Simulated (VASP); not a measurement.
The system is In2Au.

```
CELL_PARAMETERS angstrom
0.00000 3.25100 3.25100
3.25100 0.00000 3.25100
3.25100 3.25100 0.00000
ATOMIC_POSITIONS crystal
Au 0.00000 0.00000 0.00000
In 0.75000 0.75000 0.75000
In 0.25000 0.25000 0.25000
```

- Program: VASP 6.6.1
- Task: relaxation of cell and atoms
- Functional: revPBE
- Dispersion: D3(BJ)
- Potentials or basis: VASP PAW PBE potentials, release 64 (Au, In_d)
- Cutoff: 600 eV
- k mesh: 7 × 7 × 7
- Occupations: fermi-dirac, width 0.05 eV
- Spin: no spin polarisation

At the start: pressure 1.8 GPa; volume 22.91 Å³/atom.

How do energy, volume and symmetry change on relaxing?

Over 3 steps the energy falls by 3.5 meV/atom and the volume is 23.56 Å³/atom (+2.9 %); space group Fm-3m (No. 225, to 0.05 Å).

Step by step:
```tsv
step	energy change (eV)	largest force (eV/Å)	pressure (GPa)	volume (Å³)
1	0.0000	0.0000	1.79	68.72
2	-0.0097	0.0000	-0.47	71.30
3	-0.0106	0.0000	0.02	70.69
```

Final structure:
```cif
data_structure
_symmetry_space_group_name_H-M 'P 1'
_symmetry_Int_Tables_number 1
_cell_length_a 4.6412
_cell_length_b 4.6412
_cell_length_c 4.6412
_cell_angle_alpha 60.000
_cell_angle_beta 60.000
_cell_angle_gamma 60.000
_cell_volume 70.69
loop_
_atom_site_label
_atom_site_type_symbol
_atom_site_fract_x
_atom_site_fract_y
_atom_site_fract_z
_atom_site_occupancy
Au1 Au 0.00000 0.00000 0.00000 1
In1 In 0.75000 0.75000 0.75000 1
In2 In 0.25000 0.25000 0.25000 1
```

Caveat: the PAW data sets were made with another functional, which shifts forces and pressure a little; pairwise dispersion overbinds metals, which lowers pressure and volume.

Time and hardware: the revPBE+D3(BJ) cell relaxation behind this (3 atoms in its input) took 2.9 min (wall time) on one MPI rank of AMD EPYC 7R43 (Zen 3). Launch command: `mpirun -np 1 vasp_std > vasp.out`. The host was shared with other jobs, which can slow a run.
